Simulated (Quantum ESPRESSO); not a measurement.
# GaP (F-43m) in Quantum ESPRESSO: settings compared, part 2 of 2

Quantum ESPRESSO 7.5. Earlier steps stand in the parts before.

## Step 3: Band structure, PBEsol

The input, pw.in:

```
&CONTROL
  calculation = 'scf'
  prefix = 'pwscf'
  outdir = './tmp'
  pseudo_dir = './pseudo'
  tprnfor = .true.
  tstress = .true.
  disk_io = 'low'
/
&SYSTEM
  ibrav = 0
  nat = 2
  ntyp = 2
  ecutwfc = 45
  ecutrho = 360
  nbnd = 19
  occupations = 'smearing'
  smearing = 'fd'
  degauss = 0.00367493
/
&ELECTRONS
  conv_thr = 4d-10
  electron_maxstep = 120
  mixing_beta = 0.5
/
ATOMIC_SPECIES
Ga    69.7230 ga_pbesol_v1.4.uspp.F.UPF
P     30.9738 p_pbesol_v1.5.uspp.F.UPF
CELL_PARAMETERS bohr
   0.0000000000    5.1499761211    5.1499761211
   5.1499761211    0.0000000000    5.1499761211
   5.1499761211    5.1499761211    0.0000000000
ATOMIC_POSITIONS bohr
Ga     0.0000000000    0.0000000000    0.0000000000
P      7.7249641817    7.7249641817    7.7249641817
K_POINTS automatic
8 8 8 0 0 0
```

The input, bands.in:

```
&CONTROL
  calculation = 'bands'
  prefix = 'pwscf'
  outdir = './tmp'
  pseudo_dir = './pseudo'
  disk_io = 'low'
  verbosity = 'high'
/
&SYSTEM
  ibrav = 0
  nat = 2
  ntyp = 2
  ecutwfc = 45
  ecutrho = 360
  nbnd = 19
  occupations = 'smearing'
  smearing = 'fd'
  degauss = 0.00367493
/
&ELECTRONS
  conv_thr = 1d-08
  electron_maxstep = 120
  mixing_beta = 0.5
  diago_full_acc = .true.
/
ATOMIC_SPECIES
Ga    69.7230 ga_pbesol_v1.4.uspp.F.UPF
P     30.9738 p_pbesol_v1.5.uspp.F.UPF
CELL_PARAMETERS bohr
   0.0000000000    5.1499761211    5.1499761211
   5.1499761211    0.0000000000    5.1499761211
   5.1499761211    5.1499761211    0.0000000000
ATOMIC_POSITIONS bohr
Ga     0.0000000000    0.0000000000    0.0000000000
P      7.7249641817    7.7249641817    7.7249641817
K_POINTS crystal
60
 0.0000000000  0.0000000000  0.0000000000 1
 0.0625000000  0.0000000000  0.0625000000 1
 0.1250000000  0.0000000000  0.1250000000 1
 0.1875000000  0.0000000000  0.1875000000 1
 0.2500000000  0.0000000000  0.2500000000 1
 0.3125000000  0.0000000000  0.3125000000 1
 0.3750000000  0.0000000000  0.3750000000 1
 0.4375000000  0.0000000000  0.4375000000 1
 0.5000000000  0.0000000000  0.5000000000 1
 0.5000000000  0.0625000000  0.5625000000 1
 0.5000000000  0.1250000000  0.6250000000 1
 0.5000000000  0.1875000000  0.6875000000 1
 0.5000000000  0.2500000000  0.7500000000 1
 0.4375000000  0.3125000000  0.7500000000 1
 0.3750000000  0.3750000000  0.7500000000 1
 0.3375000000  0.3375000000  0.6750000000 1
 0.3000000000  0.3000000000  0.6000000000 1
 0.2625000000  0.2625000000  0.5250000000 1
 0.2250000000  0.2250000000  0.4500000000 1
 0.1875000000  0.1875000000  0.3750000000 1
 0.1500000000  0.1500000000  0.3000000000 1
 0.1125000000  0.1125000000  0.2250000000 1
 0.0750000000  0.0750000000  0.1500000000 1
 0.0375000000  0.0375000000  0.0750000000 1
 0.0000000000  0.0000000000  0.0000000000 1
 0.0625000000  0.0625000000  0.0625000000 1
 0.1250000000  0.1250000000  0.1250000000 1
 0.1875000000  0.1875000000  0.1875000000 1
 0.2500000000  0.2500000000  0.2500000000 1
 0.3125000000  0.3125000000  0.3125000000 1
 0.3750000000  0.3750000000  0.3750000000 1
 0.4375000000  0.4375000000  0.4375000000 1
 0.5000000000  0.5000000000  0.5000000000 1
 0.5250000000  0.4500000000  0.5250000000 1
 0.5500000000  0.4000000000  0.5500000000 1
 0.5750000000  0.3500000000  0.5750000000 1
 0.6000000000  0.3000000000  0.6000000000 1
 0.6250000000  0.2500000000  0.6250000000 1
 0.5833333333  0.2500000000  0.6666666667 1
 0.5416666667  0.2500000000  0.7083333333 1
 0.5000000000  0.2500000000  0.7500000000 1
 0.5000000000  0.2857142857  0.7142857143 1
 0.5000000000  0.3214285714  0.6785714286 1
 0.5000000000  0.3571428571  0.6428571429 1
 0.5000000000  0.3928571429  0.6071428571 1
 0.5000000000  0.4285714286  0.5714285714 1
 0.5000000000  0.4642857143  0.5357142857 1
 0.5000000000  0.5000000000  0.5000000000 1
 0.4821428571  0.4821428571  0.5357142857 1
 0.4642857143  0.4642857143  0.5714285714 1
 0.4464285714  0.4464285714  0.6071428571 1
 0.4285714286  0.4285714286  0.6428571429 1
 0.4107142857  0.4107142857  0.6785714286 1
 0.3928571429  0.3928571429  0.7142857143 1
 0.3750000000  0.3750000000  0.7500000000 1
 0.6250000000  0.2500000000  0.6250000000 1
 0.5937500000  0.1875000000  0.5937500000 1
 0.5625000000  0.1250000000  0.5625000000 1
 0.5312500000  0.0625000000  0.5312500000 1
 0.5000000000  0.0000000000  0.5000000000 1
```

Potentials or basis: GBRV 1.5 PBEsol.

On the command line:

```sh
$ OMP_NUM_THREADS=1 pw.x -in pw.in > pw.out
$ OMP_NUM_THREADS=1 pw.x -in bands.in > bands.out
```

pw.out:

```text
This program is part of the open-source Quantum ESPRESSO suite
     for quantum simulation of materials; please cite
         "P. Giannozzi et al., J. Phys.:Condens. Matter 21 395502 (2009);
         "P. Giannozzi et al., J. Phys.:Condens. Matter 29 465901 (2017);
         "P. Giannozzi et al., J. Chem. Phys. 152 154105 (2020);
     in publications or presentations arising from this work. More details at

     Message from routine setup:
     using ibrav=0 with symmetry is DISCOURAGED, use correct ibrav instead

     G-vector sticks info
     --------------------
     sticks:   dense  smooth     PW     G-vecs:    dense   smooth      PW
     Sum        1303     661    199                31283    11113    1917

     Using Slab Decomposition

     bravais-lattice index     =            0
     lattice parameter (alat)  =       7.2832  a.u.
     unit-cell volume          =     273.1780 (a.u.)^3
     number of atoms/cell      =            2
     number of atomic types    =            2
[... 355 lines left out ...]
    -1.8358   0.9282   4.4320   4.5032  10.2855  10.4890  16.0487  16.1455
    19.0375  19.4457  20.9982

          k =-0.7071 0.3536 0.0000 (  1384 PWs)   bands (ev):

   -86.2217 -86.2216 -86.2215  -6.9638  -6.8244  -6.8025  -6.7776  -6.7529
    -1.7870   1.0407   4.0113   4.1627  12.2332  12.4592  13.6508  13.6622
    19.1379  19.4162  21.2645

     the Fermi energy is     8.3669 ev

!    total energy              =    -430.53103571 Ry
     estimated scf accuracy    <          1.1E-12 Ry
     smearing contrib. (-TS)   =      -0.00000000 Ry
     internal energy E=F+TS    =    -430.53103570 Ry

     The total energy is F=E-TS. E is the sum of the following terms:
     one-electron contribution =    -396.44795289 Ry
     hartree contribution      =     206.43221294 Ry
     xc contribution           =     -53.90039213 Ry
     ewald contribution        =    -186.61490361 Ry

     convergence has been achieved in  12 iterations

     Forces acting on atoms (cartesian axes, Ry/au):

     atom    1 type  1   force =     0.00000000    0.00000000    0.00000000
     atom    2 type  2   force =     0.00000000    0.00000000    0.00000000

     Total force =     0.000000     Total SCF correction =     0.000000

     Computing stress (Cartesian axis) and pressure

          total   stress  (Ry/bohr**3)                   (kbar)     P=       -9.84
  -0.00006689  -0.00000000  -0.00000000           -9.84       -0.00       -0.00
  -0.00000000  -0.00006689  -0.00000000           -0.00       -9.84       -0.00
  -0.00000000  -0.00000000  -0.00006689           -0.00       -0.00       -9.84

=------------------------------------------------------------------------------=
   JOB DONE.
=------------------------------------------------------------------------------=
```

What came out:

* Free energy: -5857.6732 eV
* Pressure: -1.0 GPa
* Band gap on the k mesh: 1.52 eV, indirect (least direct gap 1.74 eV)
* Band gap along the path: 1.47 eV, indirect (least direct gap 1.74 eV)

Levels at the corners of the path, in eV from the valence-band top:
```tsv
point	band 8	band 9	band 10	band 11	band 12	band 13	band 14	band 15	band 16	band 17
Γ	-14.40	-12.52	0.00	0.00	0.00	1.74	3.82	3.82	3.82	8.57
X	-14.38	-9.52	-6.81	-2.71	-2.71	1.52	1.72	10.53	10.53	11.06
W	-14.39	-9.42	-6.60	-3.62	-3.47	4.60	4.82	6.01	6.03	11.50
K	-14.39	-9.55	-6.59	-3.99	-2.28	2.07	4.72	8.16	8.18	9.20
Γ	-14.40	-12.52	0.00	0.00	0.00	1.74	3.82	3.82	3.82	8.57
L	-14.39	-10.43	-6.69	-1.13	-1.13	1.58	4.64	4.64	8.09	10.73
U	-14.39	-9.55	-6.59	-3.99	-2.28	2.07	4.72	8.16	8.18	9.20
W	-14.39	-9.42	-6.60	-3.62	-3.47	4.60	4.82	6.01	6.03	11.50
L	-14.39	-10.43	-6.69	-1.13	-1.13	1.58	4.64	4.64	8.09	10.73
K	-14.39	-9.55	-6.59	-3.99	-2.28	2.07	4.72	8.16	8.18	9.20
U	-14.39	-9.55	-6.59	-3.99	-2.28	2.07	4.72	8.16	8.18	9.20
X	-14.38	-9.52	-6.81	-2.71	-2.71	1.52	1.72	10.53	10.53	11.06
```

## Step 4: Band structure, PBE

The input, pw.in:

```
&CONTROL
  calculation = 'scf'
  prefix = 'pwscf'
  outdir = './tmp'
  pseudo_dir = './pseudo'
  tprnfor = .true.
  tstress = .true.
  disk_io = 'low'
/
&SYSTEM
  ibrav = 0
  A = 3.85408551
  nat = 2
  ntyp = 2
  ecutwfc = 80
  nbnd = 15
  occupations = 'smearing'
  smearing = 'fd'
  degauss = 0.00367493
/
&ELECTRONS
  conv_thr = 4d-10
  electron_maxstep = 120
  mixing_beta = 0.5
/
ATOMIC_SPECIES
Ga    69.7230 Ga.upf
P     30.9738 P.upf
CELL_PARAMETERS alat
   0.0000000000    0.7071067813    0.7071067813
   0.7071067813    0.0000000000    0.7071067813
   0.7071067813    0.7071067813    0.0000000000
ATOMIC_POSITIONS alat
Ga     0.0000000000    0.0000000000    0.0000000000
P      1.0606601720    1.0606601720    1.0606601720
K_POINTS automatic
8 8 8 0 0 0
```

bands.in, as its differences from that of step 3:

```diff
@@ -10,7 +10,7 @@
   ibrav = 0
+  A = 3.85408551
   nat = 2
   ntyp = 2
-  ecutwfc = 45
-  ecutrho = 360
-  nbnd = 19
+  ecutwfc = 80
+  nbnd = 15
   occupations = 'smearing'
@@ -26,11 +26,11 @@
 ATOMIC_SPECIES
-Ga    69.7230 ga_pbesol_v1.4.uspp.F.UPF
-P     30.9738 p_pbesol_v1.5.uspp.F.UPF
-CELL_PARAMETERS bohr
-   0.0000000000    5.1499761211    5.1499761211
-   5.1499761211    0.0000000000    5.1499761211
-   5.1499761211    5.1499761211    0.0000000000
-ATOMIC_POSITIONS bohr
+Ga    69.7230 Ga.upf
+P     30.9738 P.upf
+CELL_PARAMETERS alat
+   0.0000000000    0.7071067813    0.7071067813
+   0.7071067813    0.0000000000    0.7071067813
+   0.7071067813    0.7071067813    0.0000000000
+ATOMIC_POSITIONS alat
 Ga     0.0000000000    0.0000000000    0.0000000000
-P      7.7249641817    7.7249641817    7.7249641817
+P      1.0606601720    1.0606601720    1.0606601720
 K_POINTS crystal
```

Potentials or basis: PseudoDojo 0.5 SR PBE standard.

On the command line:

```sh
$ OMP_NUM_THREADS=1 pw.x -in pw.in > pw.out
$ OMP_NUM_THREADS=1 pw.x -in bands.in > bands.out
```

The run converged. Its results:

```yaml
Free_energy: -2270.2092 eV
Pressure: 2.6 GPa
Band_gap_on_the_k_mesh: 1.64 eV, indirect (least direct gap 1.82 eV)
Band_gap_along_the_path: 1.60 eV, indirect (least direct gap 1.82 eV)
```

Levels at the corners of the path, in eV from the valence-band top:
| point | band 6 | band 7 | band 8 | band 9 | band 10 | band 11 | band 12 | band 13 |
| --- | --- | --- | --- | --- | --- | --- | --- | --- |
| Γ | -12.49 | 0.00 | 0.00 | 0.00 | 1.82 | 3.89 | 3.89 | 3.89 |
| X | -9.53 | -6.75 | -2.68 | -2.68 | 1.66 | 1.83 | 10.58 | 10.58 |
| W | -9.44 | -6.54 | -3.57 | -3.42 | 4.70 | 4.86 | 6.11 | 6.15 |
| K | -9.57 | -6.54 | -3.93 | -2.25 | 2.19 | 4.80 | 8.24 | 8.26 |
| Γ | -12.49 | 0.00 | 0.00 | 0.00 | 1.82 | 3.89 | 3.89 | 3.89 |
| L | -10.43 | -6.63 | -1.12 | -1.12 | 1.67 | 4.72 | 4.72 | 8.29 |
| U | -9.57 | -6.54 | -3.93 | -2.25 | 2.19 | 4.80 | 8.24 | 8.26 |
| W | -9.44 | -6.54 | -3.57 | -3.42 | 4.70 | 4.86 | 6.11 | 6.15 |
| L | -10.43 | -6.63 | -1.12 | -1.12 | 1.67 | 4.72 | 4.72 | 8.29 |
| K | -9.57 | -6.54 | -3.93 | -2.25 | 2.19 | 4.80 | 8.24 | 8.26 |
| U | -9.57 | -6.54 | -3.93 | -2.25 | 2.19 | 4.80 | 8.24 | 8.26 |
| X | -9.53 | -6.75 | -2.68 | -2.68 | 1.66 | 1.83 | 10.58 | 10.58 |

## Step 5: Overview

```tsv
level	potentials or basis	cutoff (eV)	SCF threshold	gap on the mesh (eV)	pressure (GPa)
TPSS	SG15 PBE 1.2	952	1e-08 Ry	1.68	-
PBEsol	GBRV 1.5 PBEsol	612	4e-10 Ry	1.52	-1.0
PBE	PseudoDojo 0.5 SR PBE standard	1088	4e-10 Ry	1.64	2.6
```

Alike in all rows: task band structure; no spin polarisation; cell as given; k mesh 8 × 8 × 8; smearing fermi-dirac 0.05 eV.

Caveats: the potentials were made for another functional, which shifts forces and pressure (some runs); with symmetry on, this program's meta-GGA energies come out too high by up to tenths of an eV an atom and by a volume-dependent amount, so energies, forces, stress and fitted or relaxed cells aren't listed (some runs).

Total energies depend on the potentials used, so only differences within one code and one set of settings carry meaning.

## Step 6: Against experiment

Step 2. Against the measured gap of GaP, 2.34 eV (indirect; 10 K; quoted in “Stacking defects in GaP nanowires: Electronic structure and optical properties”, 2018, arxiv:1810.01194), the calculated 1.64 eV is off by -0.70 eV. Spin-orbit coupling on Ga is left out. The value is that of TPSS, without temperature or zero-point motion.

Step 3. Measured gap of GaP: 2.34 eV (indirect; 10 K; quoted in “Stacking defects in GaP nanowires: Electronic structure and optical properties”, 2018, arxiv:1810.01194). This calculation gives 1.47 eV (-0.87 eV). Spin-orbit coupling on Ga is left out. The value is that of PBEsol, without temperature or zero-point motion. Semilocal functionals fall short of measured gaps as a rule.

Step 4. Against the measured gap of GaP, 2.34 eV (indirect; 10 K; quoted in “Stacking defects in GaP nanowires: Electronic structure and optical properties”, 2018, arxiv:1810.01194), the calculated 1.60 eV is off by -0.74 eV. Spin-orbit coupling on Ga is left out. The value is that of PBE, without temperature or zero-point motion. Semilocal functionals fall short of measured gaps as a rule.
